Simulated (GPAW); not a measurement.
Runs of GPAW 26.7.0 on ZnO (zincite). The structure is hexagonal, space group P6_3mc (No. 186). Conventional cell: a = 3.249 Å, b = 3.249 Å, c = 5.206 Å, α = 90.00°, β = 90.00°, γ = 120.00°. Zn (site symmetry 3m) has 4 O at 1.97 to 1.98 Å as nearest neighbours. O (site symmetry 3m) has 4 Zn at 1.97 to 1.98 Å as nearest neighbours. 

| task | level | potentials or basis | cell | cutoff (eV) | maxiter | band path | band points | optimizer | fmax | other keys | gap on the mesh (eV) | pressure (GPa) | largest force (eV/Å) |
| --- | --- | --- | --- | --- | --- | --- | --- | --- | --- | --- | --- | --- | --- |
| single point | PBE | GPAW PAW data sets (gpaw-data 1.2.1), pw | as given | 1200 | 60 | - | - | - | - | several, not listed | (a) | 5.2 | 0.07 |
| band structure | SCAN | GPAW PAW data sets (gpaw-data 1.2.1), pw | as given | 800 | 150 | GMKGALHA,LM,KH | 100 | - | - | - | (b) | -2.1 | - |
| relaxation of cell and atoms | revPBE+D4 | the program's PAW data sets (release 1.2.1) made for this functional, pw | relaxed | 800 | 150 | - | - | FIRE | 0.01 eV/Å | - | 0.84 | 0.0 | 0.01 |
| band structure | BP86 | PAW data sets generated in the run's folder for this functional, pw | as given | 800 | 150 | GMKGALHA,LM,KH | 60 | - | - | - | 0.81 | 3.6 | 0.07 |

Alike in all rows: no spin polarisation; k mesh 6 × 6 × 3; smearing fermi-dirac 0.05 eV; the mesh is coarse, so values aren't converged.

Question: Estimate the missing entries.

Answer: (a) 0.79; (b) 1.16.

Caveats: the forces don't sum to zero, a sign of grid noise (some runs); the PAW data sets were made with another functional, which shifts forces and pressure a little (some runs); the real-space grid changes only in steps as the cell moves (some runs).

Wall time of the runs with 4 atoms in the input: PBE single point, 30 s; BP86 band structure, 74 s; SCAN band structure, 3.6 min; revPBE+D4 cell relaxation, 9.4 min. They ran on one thread of Intel Xeon 6975P-C (Granite Rapids) or Intel Xeon Platinum 8488C (Sapphire Rapids). This isn't a like-for-like benchmark. The hosts were shared, so the times are rough.
